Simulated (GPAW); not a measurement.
# Si (P-1) in GPAW: relaxation of cell and atoms with r2SCAN+D3(BJ)

Aim: the relaxation of cell and atoms of Si with r2SCAN+D3(BJ).

Everything below comes from runs of GPAW 26.7.0. Logs are shortened: lines on timing, memory, paths and dates and some standing lists are left out, and cuts for length are marked. The log counts tension as positive stress, the text compression.

**1. The cell of the first run**

The typed cell holds 1 atom: a = 2.765 Å, b = 2.307 Å, c = 2.655 Å, α = 60.64°, β = 73.23°, γ = 67.05°.

This isn't the form of Si at room conditions, which is diamond.

**2. Relaxation of cell and atoms, r2SCAN+D3(BJ), target pressure 5 GPa, at which the enthalpy is minimised (cell sheared at random, sigma 0.1, atoms nudged by 0.01 Å)**

File run.py:

```python
from ase import Atoms
from ase.calculators.mixing import SumCalculator
from ase.filters import FrechetCellFilter
from ase.io import write
from ase.optimize import BFGS
from ase.units import GPa
from dftd3.ase import DFTD3
from gpaw import GPAW, PW

atoms = Atoms(['Si'],
              cell=[[-0.38151126, 1.90029787, 1.97204257],
                    [1.69609995, 0.02693978, 1.56359153],
                    [1.96855757, 1.76430445, -0.24551784]],
              scaled_positions=[[0.0, 0.0, 0.0]],
              pbc=True)

calc = GPAW(mode=PW(600),
            xc='MGGA_X_R2SCAN+MGGA_C_R2SCAN',
            kpts={'size': (7, 10, 8), 'gamma': True},
            occupations={'name': 'fermi-dirac', 'width': 0.05},
            nbands=8,
            convergence={'density': 1e-05, 'energy': 1e-05},
            maxiter=150,
            txt='gpaw.txt')
atoms.calc = SumCalculator([calc, DFTD3(method='r2scan', damping='d3bj')])
opt = BFGS(FrechetCellFilter(atoms, scalar_pressure=5 * GPa), trajectory='relax.traj', logfile='-')
done = opt.run(fmax=0.02, steps=100)
calc.write('gs.gpw')
write('result.traj', atoms)
print('Converged:', done)
print('Cell:', atoms.cell.cellpar().round(4))
print('Volume:', round(atoms.get_volume(), 4))
print(atoms.get_scaled_positions().round(5))
```

Potentials or basis: GPAW PAW data sets (gpaw-data 1.2.1), pw.

The run is started by

```bash
> OMP_NUM_THREADS=1 python run.py
```

gpaw.txt:

```text
__  _  _
 | _ |_)|_||  |
 |__||  | ||/\| - 26.7.0

Input parameters:
  mode=PW(ecut=600.0),
  convergence={'density': 1e-05, 'energy': 1e-05},
  kpts=MonkhorstPack(size=(7, 10, 8), gamma=True),
  maxiter=150,
  nbands=8,
  occupations=Occupations(name='fermi-dirac', width=0.05),
  xc=XC(name='MGGA_X_R2SCAN+MGGA_C_R2SCAN')

Diagonalizing LCAO Hamiltonian
Converting LCAO to pw mode

       Si

Atoms  # Å, Bohr magnetons
|   | symbol |        x |        y |        z |    initial magnetic moments |
|---|--------|----------|----------|----------|-----------------------------|
| 0 |     Si | 0.000000 | 0.000000 | 0.000000 | ( 0.0000,  0.0000,  0.0000) |

Unit cell  # Å
| periodic |         x |        y |         z |  lengths |    angles |
|----------|-----------|----------|-----------|----------|-----------|
|      yes | -0.381511 | 1.900298 |  1.972043 | 2.765074 | 60.644758 |
|      yes |  1.696100 | 0.026940 |  1.563592 | 2.307011 | 73.234578 |
|      yes |  1.968558 | 1.764304 | -0.245518 | 2.654857 | 67.047943 |

Number of symmetries: 2
Symmetry operations  # r_c * U_cc + t_c -> r_c
|   | kind |            matrix            |
|---|------|------------------------------|
| 0 |  E   |  1, 0, 0,  0, 1, 0,  0, 0, 1 |
| 1 |  i   | -1, 0, 0,  0,-1, 0,  0, 0,-1 |
[... 101 lines left out ...]
convergence criteria:
[... 6 lines left out ...]
|iter     | |      energy | eigst |  dens |
|---------|-|-------------|-------|-------|
|iter:   1| |   -8.284161 | +0.12 |       |
|iter:   2| |   -7.809578 | -1.66 | -1.09 |
|iter:   3| |-446389.102840 | +5.86 | -1.07 |
|iter:   4| |   -3.012528 | +2.89 | +2.28 |
|iter:   5| |   -7.793764 | +0.21 | -0.88 |
|iter:   6| |   -7.818182 | -2.22 | -1.64 |
|iter:   7| |   -7.818971 | -4.10 | -1.76 |
|iter:   8| |   -7.819380 | -4.70 | -2.09 |
|iter:   9| |   -7.819564 | -4.99 | -2.40 |
|iter:  10| |   -7.819569 | -6.80 | -3.30 |
|iter:  11| |   -7.819570c| -7.11 | -3.76 |
|iter:  12| |   -7.819570c| -8.78c| -4.08 |
|iter:  13| |   -7.819570c| -7.53c| -4.46 |
|iter:  14| |   -7.819570c| -7.87c| -4.84 |
|iter:  15| |   -7.819570c| -9.11c| -5.64c|
[... 46 lines left out ...]
Interpolating wave functions to new cell

       Si

Atoms  # Å, Bohr magnetons
|   | symbol |        x |         y |         z |    initial magnetic moments |
|---|--------|----------|-----------|-----------|-----------------------------|
| 0 |     Si | 0.000000 | -0.000000 | -0.000000 | ( 0.0000,  0.0000,  0.0000) |

Unit cell  # Å
| periodic |         x |        y |         z |  lengths |    angles |
|----------|-----------|----------|-----------|----------|-----------|
|      yes | -0.353689 | 1.871598 |  1.990973 | 2.755349 | 60.347741 |
|      yes |  1.734591 | 0.022938 |  1.613440 | 2.369076 | 73.202109 |
|      yes |  1.987722 | 1.751749 | -0.229973 | 2.659427 | 66.127587 |

Number of symmetries: 2
Symmetry operations  # r_c * U_cc + t_c -> r_c
|   | kind |            matrix            |
|---|------|------------------------------|
| 0 |  E   |  1, 0, 0,  0, 1, 0,  0, 0, 1 |
| 1 |  i   | -1, 0, 0,  0,-1, 0,  0, 0,-1 |
[... 108 lines left out ...]
|iter     | |      energy | eigst |  dens |
|---------|-|-------------|-------|-------|
|iter:   1| |   -8.974032 | -0.62 |       |
|iter:   2| |   -7.886049 | -1.08 | -1.45 |
|iter:   3| |   -7.884368 | -4.50 | -1.62 |
|iter:   4| |   -7.881992 | -4.21 | -1.70 |
|iter:   5| |   -7.881755 | -4.32 | -1.97 |
|iter:   6| |   -7.881774 | -6.61 | -2.15 |
|iter:   7| |   -7.881894 | -5.78 | -2.18 |
|iter:   8| |   -7.881903 | -7.56c| -2.25 |
|iter:   9| |   -7.881943 | -6.14 | -2.28 |
|iter:  10| |   -7.881944 | -6.06 | -2.49 |
|iter:  11| |   -7.881954c| -6.37 | -2.78 |
|iter:  12| |   -7.881955c| -7.27 | -3.44 |
|iter:  13| |   -7.881955c| -8.63c| -4.60 |
|iter:  14| |   -7.881955c| -7.99c| -5.12c|

Converged in 14 steps
Energy contributions relative to reference atoms: (reference = -7886.344250)

Energy contributions:
  Kinetic:           3.850228
  Coulomb:          -1.478316
  Zero:             -0.033955
  External:          0.000000
  Xc:              -10.217977
  Entropy:          -0.003871
  Spinorbit:         0.000000
  ----------------------------
  Free energy:      -7.883891
  Extrapolated:     -7.881955

dipole moment: (-7.319939, -7.923294, -7.332580)  # |e|*Ang

Fermi level: 10.047
Eigenvalues  # (at kpt = [0.000, 0.000, 0.000])
| band index |      eig [eV] | occ [0-2] |
|------------|---------------|-----------|
|          0 |        -5.817 |     2.000 |
|          1 |        16.775 |     0.000 |
|          2 |        17.771 |     0.000 |
|          3 |        21.202 |     0.000 |
|          4 |        22.074 |     0.000 |
|          5 |        28.092 |     0.000 |
|          6 |        28.780 |     0.000 |
|          7 |        30.671 |     0.000 |

No gap
No difference between direct/indirect transitions

Stress tensor  # eV/Ang^3
|         x |        y |         z |
|-----------|----------|-----------|
| -0.067038 | 0.001528 | -0.046114 |
|  0.001528 | 0.019788 |  0.027654 |
| -0.046114 | 0.027654 | -0.101890 |

Forces  # eV/Ang
|       x |       y |       z |
|---------|---------|---------|
| 0.00000 | 0.00000 | 0.00000 |  # Si   0

Interpolating wave functions to new cell

       Si

Atoms  # Å, Bohr magnetons
|   | symbol |        x |         y |        z |    initial magnetic moments |
|---|--------|----------|-----------|----------|-----------------------------|
| 0 |     Si | 0.000000 | -0.000000 | 0.000000 | ( 0.0000,  0.0000,  0.0000) |

Unit cell  # Å
| periodic |         x |         y |         z |  lengths |    angles |
|----------|-----------|-----------|-----------|----------|-----------|
|      yes | -0.270830 |  1.725852 |  2.040627 | 2.686275 | 59.978923 |
|      yes |  1.849188 | -0.014536 |  1.780961 | 2.567398 | 74.117975 |
|      yes |  2.023504 |  1.664323 | -0.192645 | 2.627099 | 63.211253 |

Number of symmetries: 2
Symmetry operations  # r_c * U_cc + t_c -> r_c
|   | kind |            matrix            |
|---|------|------------------------------|
| 0 |  E   |  1, 0, 0,  0, 1, 0,  0, 0, 1 |
| 1 |  i   | -1, 0, 0,  0,-1, 0,  0, 0,-1 |
[... 140 lines left out ...]
Fermi level: 9.856
Eigenvalues  # (at kpt = [0.000, 0.000, 0.000])
| band index |      eig [eV] | occ [0-2] |
|------------|---------------|-----------|
|          0 |        -5.801 |     2.000 |
|          1 |        18.847 |     0.000 |
|          2 |        19.167 |     0.000 |
|          3 |        21.542 |     0.000 |
|          4 |        23.294 |     0.000 |
|          5 |        25.494 |     0.000 |
|          6 |        26.096 |     0.000 |
|          7 |        27.644 |     0.000 |

No gap
No difference between direct/indirect transitions

Stress tensor  # eV/Ang^3
|         x |        y |         z |
|-----------|----------|-----------|
| -0.016191 | 0.004883 |  0.015355 |
|  0.004883 | 0.005298 |  0.032122 |
|  0.015355 | 0.032122 | -0.018135 |

Forces  # eV/Ang
|       x |       y |       z |
|---------|---------|---------|
| 0.00000 | 0.00000 | 0.00000 |  # Si   0

Interpolating wave functions to new cell
[... 702 lines left out ...]
|iter     | |      energy | eigst |  dens |
|---------|-|-------------|-------|-------|
|iter:   1| |   -9.039907 | -0.68 |       |
|iter:   2| |   -7.980752 | -1.07 | -1.48 |
|iter:   3| |   -7.980681 | -4.78 | -1.75 |
|iter:   4| |   -7.979396 | -4.67 | -1.80 |
|iter:   5| |   -7.979152 | -4.77 | -2.09 |
|iter:   6| |   -7.979166 | -7.03 | -2.50 |
|iter:   7| |   -7.979210 | -6.16 | -2.52 |
|iter:   8| |   -7.979209 | -8.42c| -2.62 |
|iter:   9| |   -7.979213c| -7.19 | -2.64 |
|iter:  10| |   -7.979211c| -7.00 | -2.83 |
|iter:  11| |   -7.979208c| -7.07 | -3.28 |
|iter:  12| |   -7.979209c| -7.80c| -3.45 |
|iter:  13| |   -7.979209c| -7.56c| -4.66 |
|iter:  14| |   -7.979209c| -8.69c| -5.38c|

Converged in 14 steps
Energy contributions relative to reference atoms: (reference = -7886.344250)

Energy contributions:
  Kinetic:           3.680438
  Coulomb:          -1.256734
  Zero:             -0.033230
  External:          0.000000
  Xc:              -10.368788
  Entropy:          -0.001790
  Spinorbit:         0.000000
  ----------------------------
  Free energy:      -7.980104
  Extrapolated:     -7.979209
[... 353 lines left out ...]
|iter     | |      energy | eigst |  dens |
|---------|-|-------------|-------|-------|
|iter:   1| |   -9.049839 | -0.80 |       |
|iter:   2| |   -7.984167 | -1.06 | -1.66 |
|iter:   3| |   -7.984242 | -4.79 | -2.26 |
|iter:   4| |   -7.984106 | -5.92 | -2.30 |
|iter:   5| |   -7.984062 | -5.88 | -2.60 |
|iter:   6| |   -7.984062 | -8.14c| -3.49 |
|iter:   7| |   -7.984063c| -7.20 | -3.57 |
|iter:   8| |   -7.984063c| -7.98c| -4.39 |
|iter:   9| |   -7.984063c| -7.52c| -4.54 |
|iter:  10| |   -7.984063c| -9.59c| -4.80 |
|iter:  11| |   -7.984063c| -9.84c| -4.83 |
|iter:  12| |   -7.984063c| -8.93c| -4.88 |
|iter:  13| |   -7.984063c| -9.27c| -5.18c|

Converged in 13 steps
Energy contributions relative to reference atoms: (reference = -7886.344250)
[... 365 lines left out ...]
|iter     | |      energy | eigst |  dens |
|---------|-|-------------|-------|-------|
|iter:   1| |   -9.049073 | -0.83 |       |
|iter:   2| |   -7.983182 | -1.06 | -1.70 |
|iter:   3| |   -7.983245 | -4.80 | -2.65 |
|iter:   4| |   -7.983251 | -7.03 | -2.76 |
|iter:   5| |   -7.983255c| -7.32 | -2.91 |
|iter:   6| |   -7.983257c| -7.31 | -3.21 |
|iter:   7| |   -7.983257c| -8.08c| -4.20 |
|iter:   8| |   -7.983257c| -7.83c| -4.22 |
|iter:   9| |   -7.983257c| -9.09c| -4.37 |
|iter:  10| |   -7.983257c| -8.65c| -4.40 |
|iter:  11| |   -7.983257c|-10.04c| -4.50 |
|iter:  12| |   -7.983257c| -8.29c| -4.53 |
|iter:  13| |   -7.983257c| -8.79c| -4.88 |
|iter:  14| |   -7.983257c| -9.56c| -5.83c|

Converged in 14 steps
Energy contributions relative to reference atoms: (reference = -7886.344250)

Energy contributions:
  Kinetic:           3.506760
  Coulomb:          -1.124315
  Zero:             -0.032801
  External:          0.000000
  Xc:              -10.332189
  Entropy:          -0.001424
  Spinorbit:         0.000000
  ----------------------------
  Free energy:      -7.983969
  Extrapolated:     -7.983257
[... 161 lines left out ...]
|iter     | |      energy | eigst |  dens |
|---------|-|-------------|-------|-------|
|iter:   1| |   -9.047885 | -0.83 |       |
|iter:   2| |   -7.982609 | -1.06 | -1.69 |
|iter:   3| |   -7.982687 | -4.80 | -2.71 |
|iter:   4| |   -7.982692 | -7.10 | -2.84 |
|iter:   5| |   -7.982695c| -7.53c| -3.03 |
|iter:   6| |   -7.982695c| -7.77c| -3.38 |
|iter:   7| |   -7.982695c| -8.31c| -4.12 |
|iter:   8| |   -7.982696c| -7.91c| -4.14 |
|iter:   9| |   -7.982696c| -9.00c| -4.46 |
|iter:  10| |   -7.982696c| -8.31c| -4.51 |
|iter:  11| |   -7.982696c|-10.17c| -4.62 |
|iter:  12| |   -7.982696c| -8.51c| -4.65 |
|iter:  13| |   -7.982696c| -8.94c| -4.99 |
|iter:  14| |   -7.982696c|-10.19c| -6.24c|

Converged in 14 steps
Energy contributions relative to reference atoms: (reference = -7886.344250)

Energy contributions:
  Kinetic:           3.542857
  Coulomb:          -1.148652
  Zero:             -0.032904
  External:          0.000000
  Xc:              -10.343294
  Entropy:          -0.001405
  Spinorbit:         0.000000
  ----------------------------
  Free energy:      -7.983398
  Extrapolated:     -7.982696
[... 19 lines left out ...]
Stress tensor  # eV/Ang^3
|         x |         y |         z |
|-----------|-----------|-----------|
| -0.048573 |  0.000851 |  0.000314 |
|  0.000851 | -0.048202 |  0.000088 |
|  0.000314 |  0.000088 | -0.048565 |

Forces  # eV/Ang
|       x |       y |       z |
|---------|---------|---------|
| 0.00000 | 0.00000 | 0.00000 |  # Si   0

# Writing to gs.gpw (mode='')
```

Run time: 10 min. Hardware: 1 thread of Arm Neoverse V2, shared host; peak memory 0.42 GiB.

Results:

```yaml
Free_energy: -8.2068 eV
Relaxed_volume: 13.16 Å³/atom
Relaxed_cell: a = 2.550 Å, b = 2.645 Å, c = 2.574 Å, α = 59.66°, β = 76.93°, γ = 61.48°
Space_group_after_relaxing_to_0.05_Å: P-1 (No. 2)
Energy_change_on_relaxing_the_enthalpy_is_what_falls: -169.0 meV/atom
Ionic_steps: 12
Pressure_after_relaxing: 5.0 GPa
Band_gap_on_the_k_mesh: none (metal or under the smearing width)
Dispersion_energy_per_atom: -0.223 eV
```

Step by step:
| step | energy change (eV) | largest force (eV/Å) | pressure (GPa) | volume (Å³) |
| --- | --- | --- | --- | --- |
| 1 | 0.0000 | 0.0000 | 9.43 | 13.49 |
| 2 | -0.0589 | 0.0000 | 5.42 | 13.71 |
| 3 | -0.1412 | 0.0000 | -0.90 | 13.98 |
| 4 | -0.1488 | 0.0000 | 0.59 | 13.77 |
| 5 | -0.1620 | 0.0000 | 5.72 | 13.12 |
| 6 | -0.1501 | 0.0000 | 7.18 | 12.99 |
| 7 | -0.1659 | 0.0000 | 5.45 | 13.14 |
| 8 | -0.1684 | 0.0000 | 5.07 | 13.17 |
| 9 | -0.1698 | 0.0000 | 4.74 | 13.20 |
| 10 | -0.1698 | 0.0000 | 4.73 | 13.19 |
| 11 | -0.1694 | 0.0000 | 4.88 | 13.17 |
| 12 | -0.1690 | 0.0000 | 5.00 | 13.16 |

Final structure:
```yaml
crystal:
  lattice:
    - [-0.23131, 1.53149, 2.02515]
    - [1.89774, -0.04668, 1.84206]
    - [2.04741, 1.54660, -0.20299]
  atoms:
    - { symbol: Si, position: [0.00000, 0.00000, 0.00000] }
```

Caveat: the real-space grid changes only in steps as the cell moves; the PAW data sets were made with another functional, which shifts forces and pressure a little; pairwise dispersion overbinds metals, which lowers pressure and volume.
